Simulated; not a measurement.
This script for an equation of state with a fit of N, space group P6_3/mmc with the program, Python API holds a mistake.

`run_eos.py`:
```python
# -*- coding: utf-8 -*-
"""Energy against volume for N, with a fit."""

import warnings

import dft
import numpy as np

SETTINGS = {
    "functional": "PBEsol",
    "cutoff_ev": 550,
    "occupations": "fixed",
    "mesh": (8, 8, 7),
}

vectors0 = np.array([
    [2.519474, 0.0, 0.0],
    [-1.259737, 2.181928, 0.0],
    [0.0, 0.0, 2.446002],
])
sites = [
    ("N", (2 / 3, 1 / 3, 0.25)),
    ("N", (1 / 3, 2 / 3, 0.75)),
]


def make_crystal(cell):
    crystal = dft.Crystal(lattice=dft.Lattice.of(cell))
    for symbol, position in sites:
        crystal = crystal.atom(symbol, position)
    return crystal

warnings.simplefilter("ignore", dft.DeckWarning)

# scale the volume, keep shape and fractions
volumes, energies, pressures = [], [], []
for scale in np.linspace(0.9, 1.1, 9):
    cell = vectors0 * scale ** (1 / 3)
    calc = (
        make_crystal(cell).calculation()
        .functional(SETTINGS["functional"])
        .basis(SETTINGS["cutoff_ev"])
        .occupations(SETTINGS["occupations"])
        .kpoints(*SETTINGS["mesh"])
        .stress()
    )
    rep = calc.run().report
    volumes.append(abs(np.linalg.det(cell)) / len(sites))
    energies.append(rep["free_energy_ev"] / len(sites))
    pressures.append(np.trace(rep["stress_gpa"]) / 3)
    print(f"V = {volumes[-1]:8.4f} A^3/atom  F = {energies[-1]:.5f} eV/atom  P = {pressures[-1]:8.3f} GPa")

# third-order Birch-Murnaghan: a cubic in V^(-2/3)
x = np.array(volumes) ** (-2 / 3)
poly = np.polynomial.Polynomial.fit(x, energies, 3).convert()
roots = poly.deriv().roots()
x0 = min((r.real for r in roots if abs(r.imag) < 1e-9 and poly.deriv(2)(r.real) > 0), key=lambda r: abs(r - x.mean()))
v0 = x0 ** -1.5
b0 = 4 / 9 * poly.deriv(2)(x0) * v0 ** (-7 / 3) * 160.21766
b1 = 4 + 2 / 3 * x0 * poly.deriv(3)(x0) / poly.deriv(2)(x0)
print(f"V0 = {v0:.4f} A^3/atom, B0 = {b0:.1f} GPa, dB/dP = {b1:.2f}")
```

```console
$ python run_eos.py
RunWarning: iter 1: σ=0 fill of 5 bands saw a band overlap (occupied 13.6080 eV > unoccupied 9.6096 eV) — on an unconverged iterate often a transient of an unconverged empty band; one that stands at the close is told there (band_overlap_at_count); if the run fails to converge, the spectrum is likely genuinely metallic at σ=0 — use a smearing of finite width or the tetrahedron method (which not every kind of run takes: see the entry of scf.occupations.method in the input reference), with at [...]
RunWarning: a fill by count may have filled part of one level: at k-index 3 the highest filled band, 13.592222 eV, and the lowest empty band, 13.592222 eV, stand 3.553e-15 eV apart, within the solve's uncertainty, 3.162e-4 eV. If they are one level, whatever splits it, however little, can move the result. A smearing (`scf.occupations.method` with a `width`) well over the split that the run's distortions make, where the deck can take one, can fill the level evenly. On an open shell (a free atom, [...]
RunWarning: the bands overlap at the fill by count (5 filled at each k-point of a channel): the highest filled level, 13.592222 eV at k-index 3, stands 3.9965 eV over the lowest empty one, 9.595700 eV at k-index 39, so that a fill of the lowest levels lies lower and no gap is reported. A metal, or a carrier in a host's bands, wants a smearing of finite width or the tetrahedron method (`scf.occupations.method`). A defect's level that its images broaden is meant whole, and this fill is then the [...]
V =   6.0509 A^3/atom  F = -374.74550 eV/atom  P =   52.030 GPa
V =   6.2190 A^3/atom  F = -374.79428 eV/atom  P =   41.198 GPa
V =   6.3871 A^3/atom  F = -374.83236 eV/atom  P =   31.598 GPa
V =   6.5551 A^3/atom  F = -374.86096 eV/atom  P =   23.078 GPa
V =   6.7232 A^3/atom  F = -374.88112 eV/atom  P =   15.508 GPa
V =   6.8913 A^3/atom  F = -374.89420 eV/atom  P =   10.588 GPa
V =   7.0594 A^3/atom  F = -374.90202 eV/atom  P =    4.456 GPa
V =   7.2275 A^3/atom  F = -374.90378 eV/atom  P =   -1.003 GPa
V =   7.3955 A^3/atom  F = -374.90013 eV/atom  P =   -5.862 GPa
V0 = 7.1996 A^3/atom, B0 = 198.1 GPa, dB/dP = 4.73
```
(Warnings from the package without file and line, shortened, repeats left out.)

No error stopped it. What is wrong with the input all the same?

The fault: fixed occupations, though the bands overlap at this level of theory. The correction:

Script `run_eos.py`:
```python
# -*- coding: utf-8 -*-
"""Energy against volume for N, with a fit."""

import warnings

import dft
import numpy as np

SETTINGS = {
    "functional": "PBEsol",
    "cutoff_ev": 550,
    "occupations": "fermi_dirac",
    "smearing_width": 0.1,
    "mesh": (8, 8, 7),
}

vectors0 = np.array([
    [2.519474, 0.0, 0.0],
    [-1.259737, 2.181928, 0.0],
    [0.0, 0.0, 2.446002],
])
sites = [
    ("N", (2 / 3, 1 / 3, 0.25)),
    ("N", (1 / 3, 2 / 3, 0.75)),
]


def make_crystal(cell):
    crystal = dft.Crystal(lattice=dft.Lattice.of(cell))
    for symbol, position in sites:
        crystal = crystal.atom(symbol, position)
    return crystal

warnings.simplefilter("ignore", dft.DeckWarning)

# scale the volume, keep shape and fractions
volumes, energies, pressures = [], [], []
for scale in np.linspace(0.9, 1.1, 9):
    cell = vectors0 * scale ** (1 / 3)
    calc = (
        make_crystal(cell).calculation()
        .functional(SETTINGS["functional"])
        .basis(SETTINGS["cutoff_ev"])
        .occupations(SETTINGS["occupations"], width=SETTINGS["smearing_width"])
        .kpoints(*SETTINGS["mesh"])
        .stress()
    )
    rep = calc.run().report
    volumes.append(abs(np.linalg.det(cell)) / len(sites))
    energies.append(rep["free_energy_ev"] / len(sites))
    pressures.append(np.trace(rep["stress_gpa"]) / 3)
    print(f"V = {volumes[-1]:8.4f} A^3/atom  F = {energies[-1]:.5f} eV/atom  P = {pressures[-1]:8.3f} GPa")

# third-order Birch-Murnaghan: a cubic in V^(-2/3)
x = np.array(volumes) ** (-2 / 3)
poly = np.polynomial.Polynomial.fit(x, energies, 3).convert()
roots = poly.deriv().roots()
x0 = min((r.real for r in roots if abs(r.imag) < 1e-9 and poly.deriv(2)(r.real) > 0), key=lambda r: abs(r - x.mean()))
v0 = x0 ** -1.5
b0 = 4 / 9 * poly.deriv(2)(x0) * v0 ** (-7 / 3) * 160.21766
b1 = 4 + 2 / 3 * x0 * poly.deriv(3)(x0) / poly.deriv(2)(x0)
print(f"V0 = {v0:.4f} A^3/atom, B0 = {b0:.1f} GPa, dB/dP = {b1:.2f}")
```

With that change:

```console
$ python run_eos.py
V =   6.0509 A^3/atom  F = -375.05156 eV/atom  P =   27.295 GPa
V =   6.2190 A^3/atom  F = -375.07555 eV/atom  P =   18.642 GPa
V =   6.3871 A^3/atom  F = -375.09104 eV/atom  P =   11.039 GPa
V =   6.5551 A^3/atom  F = -375.09903 eV/atom  P =    4.335 GPa
V =   6.7232 A^3/atom  F = -375.10044 eV/atom  P =   -1.509 GPa
V =   6.8913 A^3/atom  F = -375.09614 eV/atom  P =   -6.565 GPa
V =   7.0594 A^3/atom  F = -375.08689 eV/atom  P =  -10.958 GPa
V =   7.2275 A^3/atom  F = -375.07333 eV/atom  P =  -14.828 GPa
V =   7.3955 A^3/atom  F = -375.05593 eV/atom  P =  -18.287 GPa
V0 = 6.6783 A^3/atom, B0 = 223.5 GPa, dB/dP = 4.40
```

Absolute energies stand on the zero of these potentials, so only differences at equal settings mean something. Shape and fractional positions are held along the curve, so the bulk modulus is an upper value where they are free to relax. For a metal this k-point mesh is coarse: on a finer one energies can move by several to tens of meV an atom and pressures by half a GPa or more, differences at one mesh by less. No spin polarisation was allowed. Pressure is positive in compression. This isn't the structure that N takes at ambient conditions. It ran for 6 s on 1 thread of Intel(R) Xeon(R) Platinum 8488C (Sapphire Rapids), with other jobs on the host, peak memory 0.35 GiB.

(Lines on the test bed's own set-up are left out of the output.)
